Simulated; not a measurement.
Input file:

```yaml
crystal:
  lattice:
    - [0.0, 3.449, 3.449]
    - [3.449, 0.0, 3.449]
    - [3.449, 3.449, 0.0]
  atoms:
    - { symbol: Hf, position: [0.5, 0.5, 0.5] }
    - { symbol: Hf, position: [0.75, 0.75, 0.75] }
    - { symbol: Co, position: [0.125, 0.125, 0.125], spin: 3.0 }
    - { symbol: Co, position: [0.625, 0.125, 0.125], spin: 3.0 }
    - { symbol: Co, position: [0.125, 0.125, 0.625], spin: 3.0 }
    - { symbol: Co, position: [0.125, 0.625, 0.125], spin: 3.0 }
basis:
  ecutwfc: 420
kpoints:
  mp_grid: { grid: [4, 4, 4] }
hamiltonian:
  xc: pbe
scf:
  occupations: { method: gaussian, width: 0.1 }
  lower_state_search: "off"
output:
  forces: true
  stress: true
  eigenvalues: true
  populations: true
magnetization:
  spin_polarized: true
```

Command:
```bash
dft run input.yaml --threads 1 --pin off --max-ram 2560MiB --backend cpu --events-out ev --progress --plain --runs-dir out
```

Theory: DFT PBE, scalar-relativistic, plane waves, PAW.

From the run's log, abridged (iterations and final results):

```
SCF iter   1: F=—  HF=-51950.682001 eV  |F-HF|=—  |Δ(HF+E_count)|=         —  Δρ=1.82e-1 (↑1.82e-1 ↓7.27e-2) dr2=3.80e1  dr2_m=2.85e0  M=8.271 μB ∫|m|=9.027 μB  β_m=0.30  ethr=3.10e-3  ⟨swp⟩=5.6  Hψ=3998  notcnv=0  defer=11
spin=Collinear: Kerker preconditioning applied to the charge; magnetization (m = ρ↑ − ρ↓) channel mixes plain (no charge-response kernel on spin).
SCF iter   2: F=—  HF=-51948.228485 eV  |F-HF|=—  |Δ(HF+E_count)|=    2.45e0  Δρ=1.77e-1 (↑8.65e-2 ↓1.77e-1) dr2=7.88e0  dr2_m=1.27e1  M=5.056 μB ∫|m|=6.855 μB  β_m=0.30  ethr=3.10e-3  ⟨swp⟩=3.1  Hψ=2726  notcnv=0  defer=161
SCF iter   3: F=—  HF=-51947.556246 eV  |F-HF|=—  |Δ(HF+E_count)|=   6.72e-1  Δρ=1.09e-1 (↑1.09e-1 ↓9.26e-2) dr2=5.57e-1  dr2_m=7.56e0  M=6.275 μB ∫|m|=8.093 μB  β_m=0.30  ethr=3.10e-3  ⟨swp⟩=2.6  Hψ=1944  notcnv=0  defer=183
SCF iter   4: F=—  HF=-51948.366661 eV  |F-HF|=—  |Δ(HF+E_count)|=   8.10e-1  Δρ=1.42e-1 (↑7.39e-2 ↓1.42e-1) dr2=3.79e0  dr2_m=8.66e0  M=4.714 μB ∫|m|=6.899 μB  β_m=0.30  ethr=4.64e-4  ⟨swp⟩=2.9  Hψ=2280  notcnv=0  defer=181
Mixer restart at iter 4: flushing history
spin-set hold released at iteration 4 (the charge has settled, or the pull on large starting moments outlasts its swing): the magnetisation degrees of freedom join the quasi-Newton model from the next iteration; the mixer history was flushed
SCF iter   5: F=—  HF=-51948.699117 eV  |F-HF|=—  |Δ(HF+E_count)|=   3.32e-1  Δρ=7.85e-2 (↑7.85e-2 ↓7.15e-2) dr2=3.04e-2  dr2_m=4.22e0  M=4.787 μB ∫|m|=6.994 μB  β_m=0.52  ethr=4.64e-4  ⟨swp⟩=2.7  Hψ=1958  notcnv=0  defer=183
SCF iter   6: F=—  HF=-51950.282990 eV  |F-HF|=—  |Δ(HF+E_count)|=    1.58e0  Δρ=1.47e-1 (↑1.86e-2 ↓1.47e-1) dr2=1.54e1  dr2_m=4.11e0  M=2.961 μB ∫|m|=5.222 μB  β_m=0.52  ethr=2.54e-5  ⟨swp⟩=3.6  Hψ=2949  notcnv=0  defer=183
SCF iter   7: F=—  HF=-51949.580208 eV  |F-HF|=—  |Δ(HF+E_count)|=   7.03e-1  Δρ=3.24e-2 (↑3.24e-2 ↓2.56e-2) dr2=2.01e0  dr2_m=2.08e-2  M=3.175 μB ∫|m|=4.890 μB  β_m=0.76  ethr=2.54e-5  ⟨swp⟩=3.6  Hψ=3160  notcnv=0  defer=199
SCF iter   8: F=—  HF=-51949.609054 eV  |F-HF|=—  |Δ(HF+E_count)|=   2.88e-2  Δρ=2.41e-2 (↑2.26e-2 ↓2.41e-2) dr2=1.38e0  dr2_m=7.29e-3  M=2.912 μB ∫|m|=4.256 μB  β_m=0.85  ethr=2.54e-5  ⟨swp⟩=2.0  Hψ=2329  notcnv=0  defer=199
SCF iter   9: F=—  HF=-51949.542493 eV  |F-HF|=—  |Δ(HF+E_count)|=   6.66e-2  Δρ=8.94e-3 (↑2.17e-3 ↓8.94e-3) dr2=8.21e-2  dr2_m=1.04e-2  M=2.348 μB ∫|m|=3.438 μB  β_m=0.74  ethr=2.54e-5  ⟨swp⟩=2.1  Hψ=2163  notcnv=0  defer=199
SCF iter  10: F=—  HF=-51949.537556 eV  |F-HF|=—  |Δ(HF+E_count)|=   4.94e-3  Δρ=8.33e-3 (↑1.88e-3 ↓8.33e-3) dr2=7.56e-2  dr2_m=8.91e-3  M=2.340 μB ∫|m|=3.405 μB  β_m=0.87  ethr=2.54e-5  ⟨swp⟩=2.0  Hψ=1502  notcnv=0  defer=199
SCF iter  11: F=—  HF=-51949.536328 eV  |F-HF|=—  |Δ(HF+E_count)|=   1.23e-3  Δρ=1.68e-3 (↑6.17e-4 ↓1.68e-3) dr2=2.66e-3  dr2_m=2.96e-4  M=2.351 μB ∫|m|=3.312 μB  β_m=0.81  ethr=2.54e-5  ⟨swp⟩=1.8  Hψ=1288  notcnv=0  defer=199
SCF iter  12: F=—  HF=-51949.536395 eV  |F-HF|=—  |Δ(HF+E_count)|=   6.71e-5  Δρ=9.06e-4 (↑3.65e-4 ↓9.06e-4) dr2=1.23e-3  dr2_m=8.01e-5  M=2.370 μB ∫|m|=3.278 μB  β_m=0.91  ethr=2.22e-6  ⟨swp⟩=2.4  Hψ=1777  notcnv=0  defer=199
SCF iter  13: F=—  HF=-51949.536373 eV  |F-HF|=—  |Δ(HF+E_count)|=   2.21e-5  Δρ=1.97e-4 (↑1.36e-4 ↓1.97e-4) dr2=4.94e-5  dr2_m=2.26e-6  M=2.362 μB ∫|m|=3.268 μB  β_m=0.79  ethr=1.03e-6  ⟨swp⟩=1.4  Hψ=1089  notcnv=0  defer=199
SCF iter  14: F=—  HF=-51949.536370 eV  |F-HF|=—  |Δ(HF+E_count)|=   2.61e-6  Δρ=1.10e-4 (↑5.15e-5 ↓1.10e-4) dr2=1.83e-5  dr2_m=8.86e-7  M=2.360 μB ∫|m|=3.262 μB  β_m=0.89  ethr=4.12e-8  ⟨swp⟩=2.8  Hψ=1774  notcnv=0  defer=199
SCF iter  15: F=—  HF=-51949.536371 eV  |F-HF|=—  |Δ(HF+E_count)|=   9.31e-7  Δρ=2.07e-5 (↑7.85e-6 ↓2.07e-5) dr2=1.14e-7  dr2_m=1.28e-7  M=2.358 μB ∫|m|=3.259 μB  β_m=0.95  ethr=1.53e-8  ⟨swp⟩=1.6  Hψ=1173  notcnv=0  defer=199
SCF iter  16: F=—  HF=-51949.536372 eV  |F-HF|=—  |Δ(HF+E_count)|=   2.79e-7  Δρ=1.50e-5 (↑9.55e-6 ↓1.50e-5) dr2=3.90e-7  dr2_m=1.46e-8  M=2.357 μB ∫|m|=3.260 μB  β_m=0.91  ethr=8.33e-11  ⟨swp⟩=11.1  Hψ=6240  notcnv=0
SCF iter  17: F=-51949.536372 eV  HF=-51949.536372 eV  |F-HF|=1.43e-8  |Δ(HF+E_count)|=   1.42e-9  Δρ=2.72e-6 (↑2.58e-6 ↓2.72e-6) dr2=1.54e-8  dr2_m=9.91e-10  M=2.357 μB ∫|m|=3.261 μB  ethr=8.33e-11  ⟨swp⟩=3.0  Hψ=4193  notcnv=0
SCF 1 converged in 17 iterations: F = -51949.536372 eV  dr2 = 1.54e-8
SCF converged after 17 iterations
Magnetization: 2.3574 μB (61.1787 up, 58.8213 down)
Absolute magnetization: 3.2622 μB (∫|ρ↑−ρ↓|, with the PAW one-centre terms)
Spin contamination: 0.1144 ħ² per cell (⟨S²⟩ above its minimum at these occupations)
Per-site moments (μB) at R_I (Å): [(-0.11256814, 1.17965088), (-0.11256814, 1.17965088), (0.69944517, 1.00600965), (0.69944517, 1.00600965), (0.69944517, 1.00600965), (0.69944517, 1.00600965)]
Free energy (F): -51949.536372 eV
Harris-Foulkes:  -51949.536372 eV  (|F-HF|=1.43e-8)
Internal energy: -51949.493857 eV  (E = F + TS)
E sigma→0 (E₀):  -51949.515115 eV
Entropy (-TS):   -0.042514 eV (-7.086 meV/atom)
Fermi energy:    20.770759 eV
--- Per-component energies (eV) ---
  E_band       = -704.675021
  E_kinetic    = 2672.658875
  E_local      = -20549.227456  (includes V_loc(G=0)·N_el)
  E_nonlocal   = -681.804876
  E_hartree    = 9159.320071
  E_xc         = -1240.741234
  E_vxc        = -1359.173954  (∫ρ·V_xc dr)
  E_paw        = -19912.314378  (= ΣΔE_a)
  E_vpaw       = 894.244035  (= ΣTr[D̂ρ^β])
  E_aug_tail   = 0.000336  (compensation charges beyond the density's cutoff)
  E_ewald      = -21397.385195
  E_smearing   = -0.042514  (= −TS)
--- Forces (eV/Å), atoms counted from 1 ---
  atom   1  Hf     0.00000000     0.00000000     0.00000000
  atom   2  Hf     0.00000000     0.00000000     0.00000000
  atom   3  Co     0.00000000     0.00000000     0.00000000
  atom   4  Co     0.00000000     0.00000000     0.00000000
  atom   5  Co     0.00000000     0.00000000     0.00000000
  atom   6  Co     0.00000000     0.00000000     0.00000000
--- Stress (GPa, compression-positive) ---
       -1.414837       0.000000       0.000000
        0.000000      -1.414837       0.000000
        0.000000       0.000000      -1.414837
  P = ⅓ Tr σ = -1.4148 GPa (-14.148 kbar)
--- Band table (eV; the first three rows and the last of 16) ---
  k-point 0 ↑: bands = ["-74.5451", "-74.4982", "-74.4982", "-74.4982", "-41.0083", "-40.9216", "-38.0714", "-37.8658", "-37.8658", "-37.8658", "-37.7847", "-37.7847", "-37.6888", "-37.6888", "-37.6888", "-37.6701", "-37.6701", "-37.6701", "-9.8505", "-9.8505", "-9.8505", "-9.4717", "-9.4717", "-9.4717", "9.0061", "9.0276", "9.0276", "9.0276", "9.0382", "9.0382", "9.0382", "9.0689", "9.0689", "9.0689", "9.0796", "9.0796", "9.0796", "9.0829", "12.3536", "16.2047", "16.7964", "16.7964", "16.7964", "17.7408", "17.7408", "17.7408", "17.9608", "17.9608", "19.2034", "19.2034", "19.6519", "19.6519", "19.6519", "19.7419", "19.7419", "19.7716", "19.7716", "19.7716", "20.1780", "20.1780", "20.1780", " ...
  k-point 1 ↑: bands = ["-74.5402", "-74.5031", "-74.4982", "-74.4982", "-40.9997", "-40.9307", "-38.0423", "-37.8622", "-37.8540", "-37.8540", "-37.7764", "-37.7764", "-37.7217", "-37.6999", "-37.6999", "-37.6793", "-37.6793", "-37.6701", "-9.8706", "-9.8706", "-9.8468", "-9.4817", "-9.4504", "-9.4504", "9.0113", "9.0267", "9.0267", "9.0273", "9.0384", "9.0459", "9.0459", "9.0614", "9.0614", "9.0664", "9.0781", "9.0781", "9.0795", "9.0796", "13.1103", "16.2561", "16.8385", "16.8385", "16.9766", "17.2224", "17.8202", "17.8202", "18.0785", "18.0785", "18.8690", "18.9234", "18.9234", "19.1106", "19.1106", "19.4459", "19.7475", "19.7483", "19.7483", "19.9564", "19.9564", "20.6418", "20.7419", " ...
  k-point 2 ↑: bands = ["-74.5334", "-74.5100", "-74.4982", "-74.4982", "-40.9877", "-40.9433", "-38.0075", "-37.8536", "-37.8424", "-37.8424", "-37.7653", "-37.7473", "-37.7473", "-37.7382", "-37.7382", "-37.6819", "-37.6819", "-37.6701", "-9.8887", "-9.8887", "-9.8497", "-9.4846", "-9.4312", "-9.4312", "9.0176", "9.0269", "9.0366", "9.0366", "9.0367", "9.0367", "9.0380", "9.0626", "9.0659", "9.0659", "9.0705", "9.0705", "9.0775", "9.0796", "14.9251", "15.0319", "16.5947", "16.9352", "16.9352", "17.4831", "18.0216", "18.0216", "18.2976", "18.3302", "18.3302", "18.4061", "18.4061", "18.4612", "18.7540", "18.7540", "19.7237", "19.7527", "19.7527", "19.9579", "19.9579", "21.0473", "21.1426", " ...
  k-point 7 ↓: bands = ["-73.6905", "-73.6905", "-73.6665", "-73.6665", "-41.0163", "-41.0163", "-37.0783", "-37.0783", "-37.0040", "-37.0040", "-36.9614", "-36.9614", "-36.9570", "-36.9570", "-36.9080", "-36.9080", "-36.8799", "-36.8799", "-10.0107", "-10.0107", "-9.7384", "-9.7384", "-9.4592", "-9.4592", "9.0087", "9.0087", "9.0225", "9.0225", "9.0254", "9.0254", "9.0402", "9.0402", "9.0453", "9.0453", "9.0563", "9.0563", "9.0641", "9.0641", "15.8713", "15.8713", "16.4460", "16.4460", "17.9037", "17.9037", "18.2773", "18.2773", "18.5694", "18.5694", "18.7106", "18.7106", "19.2209", "19.2209", "19.2837", "19.2837", "19.5943", "19.5943", "20.1623", "20.1623", "20.8952", "20.8952", "21.2463", ...
--- Löwdin populations: 6 sites ---
  site symbol q [e]    m [muB]
     0     Hf     26.0710    -0.1745
     1     Hf     26.0710    -0.1745
     2     Co     16.7220     0.6937
     3     Co     16.7220     0.6937
     4     Co     16.7220     0.6937
     5     Co     16.7220     0.6937
  spilling = 0.008083 (of n_electrons = 120.000000)
```

The calculation finished and met its thresholds.

It took 8 s on 1 thread of Intel(R) Xeon(R) 6975P-C (Granite Rapids), with other jobs on the host, peak memory 0.48 GiB.

The k mesh is coarse. Spin-orbit coupling is left out, which matters for the bands of heavy elements.